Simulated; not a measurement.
MgSi: the effect of strain

Crystal: MgSi.

```
Si Mg
1.0
     2.93748    0.00000    0.00000
     0.00000    2.93748    0.00000
     0.00000    0.00000    4.10343
Si Mg
1 1
Cartesian
  1.4687 1.4687 2.0517
  0.0000 0.0000 0.0000
```

The cell comes from a database or a generator and needn't be the stable form of this composition.

The cell isn't the ideal one: strained by +1 %.

Alike in all runs:

```yaml
Program: an electronic-structure code
Task: single point
Functional: PBE
Potentials_or_basis: built-in PAW
Cutoff: "420 eV (not typed: the program's choice for these potentials)"
k_mesh: 9 × 9 × 7
Occupations: fermi-dirac, width 0.05 eV
Spin: no spin polarisation
```

```csv
strain,pressure (GPa)
0.01,-1.1
0.02,-2.1
0.04,?
```

What does the run with strain 0.04 give?

Pressure -3.9 GPa.

Cost: 3 timed runs behind this (PBE single point; inputs of 2 atoms) took 0.62 to 0.88 s of wall time each, on 2 threads of Arm Neoverse V2. The hosts were shared, so the times are rough. The program was a development build.
